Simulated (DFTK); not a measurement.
Wanted: the native input for a DFTK 0.8.2 run.

- Task: equation of state
- Functional: PBEsol
- Potentials or basis: dojo.nc.sr.pbesol.v0_4_1.standard.upf (PBEsol)
- Cutoff: 952 eV
- k mesh: 7 × 7 × 4
- Occupations: fermi-dirac, width 0.05 eV
- Spin: no spin polarisation
- Valence electrons: I 7, Pb 14
- Volume scales: [0.94, 0.96, 0.98, 1.0, 1.02, 1.04, 1.06]
- SCF tolerance on the density: 1e-06

The system is PbI2.

```xyz
3
Lattice="4.5550 0.0000 0.0000 -2.2775 3.9447 0.0000 0.0000 0.0000 6.9770" Properties=species:S:1:pos:R:3 pbc="T T T"
Pb    0.0000    0.0000    0.0000
I     2.2775    1.3149    5.1281
I     0.0000    2.6298    1.8489
```

These files were run (other wordings do the same):

run.jl

```julia
using DFTK
using PseudoPotentialData
using Unitful, UnitfulAtomic
using LinearAlgebra, Printf
include("save.jl")
disable_threading()

# lattice vectors are the columns
lattice = austrip(1u"Å") * [         4.555        -2.2775            0.0;
                      0.0   3.9447457142            0.0;
                      0.0            0.0          6.977]
symbols   = [:Pb, :I, :I]
positions = [[0.0, 0.0, 0.0],
             [0.6666666667, 0.3333333333, 0.735],
             [0.3333333333, 0.6666666667, 0.265]]
pseudopotentials = PseudoFamily("dojo.nc.sr.pbesol.v0_4_1.standard.upf")
elements = Dict(s => ElementPsp(s, pseudopotentials) for s in unique(symbols))
atoms    = [elements[s] for s in symbols]

build_model(lattice, positions; symmetries=true) =
    model_DFT(lattice, atoms, positions;
              functionals=PBEsol(),
              temperature=austrip(0.05u"eV"),
              smearing=Smearing.FermiDirac(),
              symmetries)
Ecut  = 35.0  # hartree
kgrid = [7, 7, 4]
tol   = 1e-6
to_GPa = ustrip(uconvert(u"GPa", 1u"hartree/bohr^3"))

results["points"] = []
for scale in [0.94, 0.96, 0.98, 1.0, 1.02, 1.04, 1.06]
    println("\n=== scale = ", scale)
    model = build_model(cbrt(scale) * lattice, positions)
    basis = PlaneWaveBasis(model; Ecut, kgrid)
    t0 = time()
    scfres = self_consistent_field(basis;
                                   tol,
                                   nbandsalg=AdaptiveBands(model; n_bands_converge=19))
    seconds = time() - t0
    @printf "SCF: %d iterations, %.1f s\n" scfres.n_iter seconds
    forces = compute_forces_cart(scfres)
    stress = compute_stresses_cart(scfres)
    @printf "V = %.5f Å^3  F = %.8f Ha  max force = %.5f eV/Å  p = %.4f GPa\n" ustrip(auconvert(u"Å^3", model.unit_cell_volume)) scfres.energies.total ustrip(auconvert(u"eV/Å", maximum(norm, forces))) (-tr(stress) / 3 * to_GPa)
    push!(results["points"], save_scf!(scfres; forces, stress, d=Dict{String,Any}("seconds" => seconds, "n_matvec" => get(scfres, :n_matvec, 0))))
end

# third-order Birch-Murnaghan fit in x = V^(-2/3)
V = [0.94, 0.96, 0.98, 1.0, 1.02, 1.04, 1.06] * abs(det(lattice))
E = [p["total"] for p in results["points"]]
x = V .^ (-2 / 3)
c = [x .^ 0 x x .^ 2 x .^ 3] \ E
Δ = c[3]^2 - 3c[2] * c[4]
if Δ > 0
    x0 = (-c[3] + sqrt(Δ)) / 3c[4]
    B0 = 4 / 9 * x0^(7 / 2) * (2c[3] + 6c[4] * x0)
    @printf "V0 = %.4f Å^3  B0 = %.2f GPa\n" ustrip(auconvert(u"Å^3", x0^(-3 / 2))) B0 * to_GPa
end
```

Potentials or basis: dojo.nc.sr.pbesol.v0_4_1.standard.upf (PBEsol).

The run is started by

```bash
$ julia --threads=1 run.jl  # save.jl only writes the numbers to a file and isn't shown; printed stress counts tension as positive; times include loading and compiling
```

It gave:

```yaml
Equilibrium_volume: 41.92 Å³/atom
Bulk_modulus_at_fixed_shape_and_positions: 27 GPa
Pressure_derivative_of_the_bulk_modulus: 4.7
```

Caveat: the cell was scaled at fixed shape and fractional positions, which overstates the stiffness of a crystal with free parameters, most of all of layers and chains; this functional lacks dispersion, which binds the layers, so the pressure and a relaxed spacing across them are unreliable.

Wall time 83 min on 1 thread of AMD EPYC (Zen 3), on a shared host, peak memory 2.8 GiB.
